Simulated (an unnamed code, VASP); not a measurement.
**Cross-check of CuIr2S4 (Cuproiridsite) between VASP and the unnamed code**

Wanted: the spread between two codes on one cell, functional and k mesh. Of the first pair: The cell is taken from a series of runs on this material, whose earlier steps may have relaxed, scaled, displaced or heated it; both programs get it as it stands.

Calculated with the unnamed code; plane waves, with VASP 6.6.1 beside it; BLYP with D3(BJ) and BLYP.

## 1. Starting point

The structure is cubic, space group Fd-3m (No. 227). The conventional cell has a = 9.847 Å, b = 9.847 Å, c = 9.847 Å, α = 90.00°, β = 90.00°, γ = 90.00°. Nearest to Cu lie 4 S at 2.30 Å. Nearest to Ir lie 6 S at 2.37 Å. Nearest to S lie 1 Cu at 2.30 Å and 3 Ir at 2.37 Å. Farther neighbours and most contacts between anions are not listed.

## 2. VASP: relaxation of cell and atoms, BLYP with D3(BJ)

The relaxed volume is the usual yardstick between codes: in a stiff, nearly cubic crystal its relative difference is about their pressure difference at one cell divided by the bulk modulus.

Lines of VASP's logs that name or quote its potential files are left out.

Contents of INCAR:

```
SYSTEM = CuIr2S4
PREC = Accurate
ENCUT = 600
EDIFF = 1E-07
NELM = 120
ISMEAR = 0
SIGMA = 0.1
LREAL = .FALSE.
ALGO = Normal
GGA = B5
ALDAX = 1
AGGAX = 1
AGGAC = 1
ALDAC = 0
IVDW = 12
VDW_S6 = 1
VDW_S8 = 2.6996
VDW_A1 = 0.4298
VDW_A2 = 4.2359
NBANDS = 67
LASPH = .TRUE.
LORBIT = 11
LWAVE = .FALSE.
LCHARG = .FALSE.
ISIF = 3
IBRION = 2
NSW = 80
EDIFFG = -0.005
GGA_COMPAT = .FALSE.
NELMIN = 4
KPAR = 4
```

Contents of POSCAR:

```
CuIr2S4
1.0
    0.0000000000      4.9237000000      4.9237000000
    4.9237000000      0.0000000000      4.9237000000
    4.9237000000      4.9237000000      0.0000000000
Cu Ir S
2 4 8
Direct
    0.0000000000      0.0000000000      0.0000000000
    0.2500000000      0.2500000000      0.2500000000
    0.6250000000      0.6250000000      0.6250000000
    0.1250000000      0.6250000000      0.6250000000
    0.6250000000      0.6250000000      0.1250000000
    0.6250000000      0.1250000000      0.6250000000
    0.3850000000      0.3850000000      0.3850000000
    0.4050000000      0.8650000000      0.8650000000
    0.3850000000      0.3850000000      0.8450000000
    0.8650000000      0.4050000000      0.8650000000
    0.8450000000      0.3850000000      0.3850000000
    0.8650000000      0.8650000000      0.8650000000
    0.3850000000      0.8450000000      0.3850000000
    0.8650000000      0.8650000000      0.4050000000
```

Contents of KPOINTS:

```
Automatic mesh
0
Gamma
6 6 6
0 0 0
```

The projector-augmented-wave data sets are Cu, Ir and S (PBE family, release 64).

Command:

```bash
> mpirun -np 4 vasp_std
```

Numbers of over 12 decimals in the logs are rounded to 6 here.

The log of the run:

```text
[banner, memory and clock lines left out]
running    4 mpi-ranks, on    1 nodes
 distrk:  each k-point on    1 cores,    4 groups
 distr:  one band on    1 cores,    1 groups

 POSCAR found type information on POSCAR CuIrS
 POSCAR found :  3 types and      14 ions
|                                                                             |
|               ----> ADVICE to this user running VASP <----                  |
|                                                                             |
|     You enforced a specific xc type in the INCAR file but a different       |
|     [... a line on the potential file left out ...]
|     I HOPE YOU KNOW WHAT YOU ARE DOING!                                     |
|                                                                             |

 LDA part: xc-table for (Slater(with rela. corr.)+VWN5), standard interpolation
 POSCAR, INCAR and KPOINTS ok, starting setup
 FFT: planning ... GRIDC
 FFT: planning ... GRID_SOFT
 FFT: planning ... GRID
 WAVECAR not read
 entering main loop
       N       E                     dE             d eps       ncg     rms          rms(c)
DAV:   1     0.129992537693E+04    0.12999E+04   -0.48288E+04  2144   0.186E+03
DAV:   2     0.141746704732E+03   -0.11582E+04   -0.11111E+04  2144   0.491E+02
DAV:   3    -0.557778090145E+02   -0.19752E+03   -0.18347E+03  2676   0.203E+02
DAV:   4    -0.749867198515E+02   -0.19209E+02   -0.18593E+02  3328   0.680E+01
DAV:   5    -0.755833249029E+02   -0.59661E+00   -0.59133E+00  3112   0.127E+01    0.427E+01
DAV:   6    -0.754712974263E+02    0.11203E+00   -0.88505E+01  3112   0.172E+02    0.218E+01
DAV:   7    -0.695042135125E+02    0.59671E+01   -0.38501E+01  2999   0.121E+02    0.138E+01
DAV:   8    -0.698811808629E+02   -0.37697E+00   -0.74263E+00  3224   0.172E+01    0.835E+00
DAV:   9    -0.698807142171E+02    0.46665E-03   -0.65501E-01  3654   0.976E+00    0.286E+00
DAV:  10    -0.698005171535E+02    0.80197E-01   -0.58481E-01  3072   0.181E+01    0.923E-01
DAV:  11    -0.697970551469E+02    0.34620E-02   -0.87971E-02  3363   0.510E+00    0.564E-01
DAV:  12    -0.698075495907E+02   -0.10494E-01   -0.33826E-02  3304   0.393E+00    0.831E-01
DAV:  13    -0.697972873978E+02    0.10262E-01   -0.29601E-02  2953   0.489E+00    0.257E-01
DAV:  14    -0.697975137289E+02   -0.22633E-03   -0.58933E-03  3264   0.408E-01    0.170E-01
[...]
DAV:  19    -0.697973344923E+02    0.78568E-06   -0.55964E-06  2957   0.131E-02    0.871E-02
DAV:  20    -0.697973315953E+02    0.28971E-05   -0.13273E-06  3145   0.809E-03    0.674E-02
DAV:  21    -0.697973294904E+02    0.21048E-05   -0.19444E-06  3298   0.917E-03    0.513E-02
DAV:  22    -0.697973293497E+02    0.14069E-06   -0.13382E-06  3258   0.181E-02    0.448E-02
DAV:  23    -0.697973279258E+02    0.14239E-05   -0.12293E-06  3149   0.116E-02    0.311E-02
DAV:  24    -0.697973270035E+02    0.92234E-06   -0.17527E-06  3381   0.132E-02    0.135E-02
DAV:  25    -0.697973268387E+02    0.16474E-06   -0.24970E-07  1475   0.414E-03    0.489E-03
DAV:  26    -0.697973268305E+02    0.82537E-08   -0.13755E-07  1220   0.386E-03
   1 F= -.83090927E+02 E0= -.83067608E+02  d E =-.830909E+02
[...]
2 F= -.83041047E+02 E0= -.83015869E+02  d E =0.498806E-01
[...]
3 F= -.83149881E+02 E0= -.83125769E+02  d E =-.589538E-01
[...]
4 F= -.83159004E+02 E0= -.83134946E+02  d E =-.912258E-02
 trial-energy change:   -0.009123  1 .order   -0.009134   -0.013781   -0.004487
 step:   1.3099(harm=  1.3099)  dis= 0.00674  next Energy=   -83.160098 (dE=-0.102E-01)
 bond charge predicted
       N       E                     dE             d eps       ncg     rms          rms(c)
DAV:   1    -0.699962994342E+02    0.29584E-01   -0.24595E-01  3038   0.385E+00    0.706E-01
DAV:   2    -0.699968613305E+02   -0.56190E-03   -0.87679E-02  3022   0.629E+00    0.582E-01
DAV:   3    -0.699910615243E+02    0.57998E-02   -0.30960E-02  2991   0.468E+00    0.241E-01
DAV:   4    -0.699907058040E+02    0.35572E-03   -0.23161E-03  3314   0.512E-01    0.113E-01
DAV:   5    -0.699906053405E+02    0.10046E-03   -0.38478E-04  3306   0.193E-01    0.499E-02
DAV:   6    -0.699906038506E+02    0.14899E-05   -0.35290E-05  3205   0.331E-02    0.306E-02
DAV:   7    -0.699906014631E+02    0.23874E-05   -0.43507E-06  3639   0.322E-02    0.180E-02
DAV:   8    -0.699906021849E+02   -0.72178E-06   -0.35191E-06  3405   0.209E-02    0.376E-03
DAV:   9    -0.699906019564E+02    0.22857E-06   -0.78545E-07  2618   0.132E-02    0.134E-03
DAV:  10    -0.699906019179E+02    0.38408E-07   -0.19921E-07  1550   0.774E-03
   5 F= -.83160014E+02 E0= -.83135982E+02  d E =-.101327E-01
 curvature:  -0.70 expect dE=-0.127E-04 dE for cont linesearch -0.104E-05
 trial: gam= 0.00180 g(F)=  0.865E-05 g(S)=  0.951E-05 ort =-0.157E-03 (trialstep = 0.969E+00)
 search vector abs. value=  0.176E-04
 reached required accuracy - stopping structural energy minimisation
```

Parts of OUTCAR (step 2):

```text
ion  position               nearest neighbor table
   1  0.000  0.000  0.000-  12 2.30  10 2.30   8 2.30  14 2.30
   2  0.250  0.250  0.250-   7 2.30   9 2.30  11 2.30  13 2.30
   3  0.625  0.625  0.625-   8 2.37   9 2.37  10 2.37  11 2.37  13 2.37  14 2.37
   4  0.125  0.625  0.625-   9 2.37  10 2.37  13 2.37  14 2.37   7 2.37  12 2.37
   5  0.625  0.625  0.125-   8 2.37  10 2.37  11 2.37  13 2.37  12 2.37   7 2.37
   6  0.625  0.125  0.625-   8 2.37   9 2.37  11 2.37  14 2.37  12 2.37   7 2.37
   7  0.385  0.385  0.385-   2 2.30   4 2.37   5 2.37   6 2.37
   8  0.405  0.865  0.865-   1 2.30   5 2.37   6 2.37   3 2.37
   9  0.385  0.385  0.845-   2 2.30   4 2.37   6 2.37   3 2.37
  10  0.865  0.405  0.865-   1 2.30   4 2.37   5 2.37   3 2.37
  11  0.845  0.385  0.385-   2 2.30   5 2.37   6 2.37   3 2.37
  12  0.865  0.865  0.865-   1 2.30   4 2.37   5 2.37   6 2.37
  13  0.385  0.845  0.385-   2 2.30   4 2.37   5 2.37   3 2.37
  14  0.865  0.865  0.405-   1 2.30   4 2.37   6 2.37   3 2.37

  LATTYP: Found a face centered cubic cell.
 ALAT       =     9.8474000000

 Subroutine GETGRP returns: Found 48 space group operations
 (whereof 24 operations were pure point group operations)

The static configuration has the point symmetry T_d .
 The point group associated with its full space group is O_h .

 Found     16 irreducible k-points:

   k-points           NKPTS =     16   k-points in BZ     NKDIM =     16   number of bands    NBANDS=     67

   dimension x,y,z NGX =    56 NGY =   56 NGZ =   56
   dimension x,y,z NGXF=   112 NGYF=  112 NGZF=  112

   ENCUT  =  600.0 eV  44.10 Ry    6.64 a.u.  13.91 13.91 13.91*2*pi/ulx,y,z

   NELECT =     106.0000    total number of electrons

 k-points in reciprocal lattice and weights: Automatic mesh
   0.00000000  0.00000000  0.00000000       0.005
   0.16666667  0.00000000  0.00000000       0.037
   0.33333333  0.00000000  0.00000000       0.037
   0.50000000  0.00000000  0.00000000       0.019
   0.16666667  0.16666667  0.00000000       0.028
   0.33333333  0.16666667  0.00000000       0.111
   0.50000000  0.16666667  0.00000000       0.111
  -0.33333333  0.16666667  0.00000000       0.111
  -0.16666667  0.16666667  0.00000000       0.056
[...]
-0.33333333  0.33333333  0.16666667       0.111
  -0.33333333  0.50000000  0.16666667       0.056

 Edisp (eV)  -13.13312

 average (electrostatic) potential at core
       1 -64.3661       2 -64.3661       3 -51.9970       4 -51.9970       5 -51.9970
       6 -51.9970       7 -85.4370       8 -85.4370       9 -85.4370      10 -85.4370
      11 -85.4370      12 -85.4370      13 -85.4370      14 -85.4370

 E-fermi :   6.6213

 k-point     1 :       0.0000    0.0000    0.0000
  band No.  band energies     occupation
    ...
     50       5.6895      2.00000
     51       5.6895      2.00000
     52       6.3079      1.99999
     53       6.3079      1.99999
     54       6.3079      1.99999
     55       9.6219      0.00000
     56       9.6219      0.00000
     57       9.6219      0.00000
     58       9.7192      0.00000
     59       9.7193      0.00000
    ...

 k-point     2 :       0.1667    0.0000    0.0000
  band No.  band energies     occupation
    ...
     50       5.7067      2.00000
     51       5.8007      2.00000
     52       6.2387      2.00000
     53       6.3464      1.99990
     54       6.3464      1.99990
     55       9.3596      0.00000
     56       9.3597      0.00000
     57       9.4366      0.00000
     58       9.5865      0.00000
     59       9.5865      0.00000
    ...

 k-point     3 :       0.3333    0.0000    0.0000
  band No.  band energies     occupation
    ...
     50       5.9018      2.00000
     51       5.9019      2.00000
     52       6.2069      2.00000
     53       6.3738      1.99953
     54       6.3738      1.99953
     55       8.9511      0.00000
     56       8.9512      0.00000
     57       9.0879      0.00000
     58       9.1054      0.00000
     59       9.2900      0.00000
    ...

 Edisp (eV)  -13.16941

  Total      -0.03033    -0.03033    -0.03033     0.00000    -0.00000     0.00000
  in kB      -0.20163    -0.20163    -0.20163     0.00000    -0.00000     0.00000
  external pressure =       -0.20 kB  Pullay stress =        0.00 kB

  energy-cutoff  :      600.00
  volume of cell :      241.01
      direct lattice vectors                 reciprocal lattice vectors
    -0.000000000  4.939321467  4.939321467    -0.101228479  0.101228479  0.101228479
     4.939321467 -0.000000000  4.939321467     0.101228479 -0.101228479  0.101228479
     4.939321467  4.939321467  0.000000000     0.101228479  0.101228479 -0.101228479

 POSITION                                       TOTAL-FORCE (eV/Angst)
 -----------------------------------------------------------------------------------
      0.00000      0.00000      0.00000         0.000000      0.000000      0.000000
      2.46966      2.46966      2.46966         0.000000      0.000000      0.000000
      6.17415      6.17415      6.17415         0.000000      0.000000      0.000000
      6.17415      3.70449      3.70449         0.000000     -0.000000      0.000000
      3.70449      3.70449      6.17415         0.000000      0.000000      0.000000
      3.70449      6.17415      3.70449         0.000000      0.000000      0.000000
      3.78993      3.78993      3.78993         0.002733      0.002733      0.002733
      8.55837      6.25959      6.25959        -0.002733      0.002733      0.002733
      6.08871      6.08871      3.78993        -0.002733     -0.002733      0.002733
      6.25959      8.55837      6.25959         0.002733     -0.002733      0.002733
      3.78993      6.08871      6.08871         0.002733     -0.002733     -0.002733
      8.55837      8.55837      8.55837        -0.002733     -0.002733     -0.002733
      6.08871      3.78993      6.08871        -0.002733      0.002733     -0.002733
      6.25959      6.25959      8.55837         0.002733      0.002733     -0.002733
 -----------------------------------------------------------------------------------
    total drift:                                0.000000      0.000000      0.000000

  FREE ENERGIE OF THE ION-ELECTRON SYSTEM (eV)
  ---------------------------------------------------
  free  energy   TOTEN  =       -83.1600138945 eV

  energy  without entropy=      -83.1119491236  energy(sigma->0) =      -83.13598151

 reached required accuracy - stopping structural energy minimisation

 total charge
# of ion       s       p       d       tot
------------------------------------------
    1        0.398   0.401   9.218  10.017
    2        0.398   0.401   9.218  10.017
    3        0.634   0.652   7.132   8.417
    4        0.634   0.652   7.132   8.417
    5        0.634   0.652   7.132   8.417
    6        0.634   0.652   7.132   8.417
    7        1.341   2.362   0.000   3.702
    8        1.341   2.362   0.000   3.702
    9        1.341   2.362   0.000   3.702
   10        1.341   2.362   0.000   3.702
   11        1.341   2.362   0.000   3.702
   12        1.341   2.362   0.000   3.702
   13        1.341   2.362   0.000   3.702
   14        1.341   2.362   0.000   3.702
--------------------------------------------------
tot         14.056  22.304  46.961  83.321

[... 3 further parts left out ...]
```

CONTCAR:

```
CuIr2S4
   1.00000000000000
    -0.0000000000000000    4.9393214670115642    4.9393214670115642
     4.9393214670115642   -0.0000000000000000    4.9393214670115642
     4.9393214670115642    4.9393214670115642    0.0000000000000000
  Cu              Ir              S
     2     4     8
Direct
     0.0000000000000000    0.0000000000000000    0.0000000000000000
     0.2500000000000000    0.2500000000000000    0.2500000000000000
     0.6250000000000000    0.6250000000000000    0.6250000000000000
     0.1250000000000000    0.6250000000000000    0.6250000000000000
     0.6250000000000000    0.6250000000000000    0.1250000000000000
     0.6250000000000000    0.1250000000000000    0.6250000000000000
     0.3836488887762272    0.3836488887762272    0.3836488887762272
     0.4009466663286887    0.8663511112237727    0.8663511112237727
     0.3836488887762272    0.3836488887762272    0.8490533336713113
     0.8663511112237727    0.4009466663286887    0.8663511112237727
     0.8490533336713113    0.3836488887762272    0.3836488887762272
     0.8663511112237727    0.8663511112237727    0.8663511112237727
     0.3836488887762272    0.8490533336713113    0.3836488887762272
     0.8663511112237727    0.8663511112237727    0.4009466663286887
```

This run has no spin polarisation, so a moment on Cu and Ir, if there is one, isn't seen.

(Part 1 of 2 ends here.)

[Lines on the potential files, build, host, timing and source positions are cut from VASP's logs without a mark.]

[Logs are printed without paths, hosts, clocks, repeated set-up lines and the standing remarks that a program may print on its own settings, such as how far it seeks lower states.]

[Hosts, paths, dates, database ids (printed as entryN), source tags and the programs' standing remarks are cut or masked in the printed files.]

[VASP runs that did not converge can be left out without a line of their own.]
